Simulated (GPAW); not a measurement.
Runs of GPAW 26.7.0 on BaSi2. It takes space group P-3m1 (No. 164, trigonal). The conventional cell has a = 4.062 Å, b = 4.062 Å, c = 5.409 Å, α = 90.00°, β = 90.00°, γ = 120.00°. Ba (site symmetry -3m) has 6 Si at 3.33 Å as nearest neighbours. Si (site symmetry 3m) is surrounded by 3 Si at 2.45 Å. The cell is a database's computed one.

| task | level | potentials or basis | spin | cell | k mesh | band path | band points | spin axis theta (degrees) | spin axis phi (degrees) | soc after scf | gap on the mesh (eV) | pressure (GPa) | largest force (eV/Å) |
| --- | --- | --- | --- | --- | --- | --- | --- | --- | --- | --- | --- | --- | --- |
| band structure | vdW-DF | GPAW PAW data sets (gpaw-data 1.2.1), pw | SOC, no magnetisation | as given | 6 × 6 × 4 | GMKGALHA,LM,KH | 80 | 0 | 0 | second variation | - | - | 0.08 |
| single point | PBE | GPAW PAW data sets (gpaw-data 1.2.1), pw | off | as given | 8 × 8 × 5 | - | - | - | - | - | none | (b) | (a) |
| relaxation of cell and atoms | PBEsol+D3(BJ) | PAW data sets generated in the run's folder for this functional, pw | off | relaxed | 6 × 6 × 4 | - | - | - | - | - | none | -0.1 | 0.01 |
| band structure | LDA | PAW data sets generated in the run's folder for this functional, pw | off | as given | 6 × 6 × 4 | GMKGALHA,LM,KH | 100 | - | - | - | - | -3.3 | 0.12 |
| single point | PBE | GPAW PAW data sets (gpaw-data 1.2.1), pw | off | atoms moved at random, drawn with an rms of 0.05 Å | 8 × 8 × 5 | - | - | - | - | - | none | 0.1 | 0.52 |

Alike in all rows: cutoff (eV) 600; smearing fermi-dirac 0.05 eV.

Estimate the missing entries.

(a) 0.07; (b) 0.2.

Caveats: spin-orbit coupling was added after a scalar SCF, so levels and gaps hold it while energy, forces, pressure and moments don't (some runs); this program's spin-orbit splittings come out too wide for heavy elements (some runs); the PAW data sets were made with another functional, which shifts forces and pressure a little (some runs); the real-space grid changes only in steps as the cell moves (some runs); pairwise dispersion overbinds metals, which lowers pressure and volume (some runs); spin-orbit coupling is left out, which moves the levels of the heavy elements (some runs).

A k mesh can miss the band edges, and rows without SOC leave out spin-orbit coupling on Ba.

A gap of «none» marks a metal or a gap under the smearing width.

Wall-clock times with 3 atoms in the input: PBE single point (2 runs), 33 s to 2.1 min each; vdW-DF band structure, 82 s; LDA band structure, 93 s; PBEsol+D3(BJ) cell relaxation, 2.3 min. They ran on one thread of Arm Neoverse V1. The times give a sense of scale, and aren't a controlled comparison. The hosts were shared with other jobs, which can slow a run.
